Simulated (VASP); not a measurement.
SnS, 2 atoms in the cell. The structure is cubic, space group Fm-3m (No. 225). The conventional cell has a = 5.800 Å, b = 5.800 Å, c = 5.800 Å, α = 90.00°, β = 90.00°, γ = 90.00°. Sn (site symmetry m-3m) has 6 S at 2.90 Å as nearest neighbours. Around S (site symmetry m-3m) lie 6 Sn at 2.90 Å. Measurements of this composition are mostly on another form, of space group No. 62.

- Program: VASP 6.6.1
- Task: single point
- Functional: PBEsol0
- Potentials or basis: VASP PAW PBE potentials, release 64 (Sn_d, S)
- Cutoff: 520 eV
- k mesh: 4 × 4 × 4
- Occupations: fermi-dirac, width 0.02 eV
- Spin: no spin polarisation
- Grid for exact exchange (PRECFOCK): Normal
- Exchange at q = 0: truncated
- Further INCAR settings: ALGO = Normal; EDIFF = 1.00e-07

Potentials or basis: VASP PAW PBE potentials, release 64 (Sn_d, S).

Command:

```sh
$ python run.py
```

Hardware: 1 thread of Intel(R) Xeon(R) 6975P-C (Granite Rapids) (shared host).

Question: How long does it take, and how much memory?

Answer: Wall time 5.1 min on 1 thread of Intel(R) Xeon(R) 6975P-C (Granite Rapids) (shared host), peak memory 0.18 GiB. Counts: scf iterations 26, k points 8.
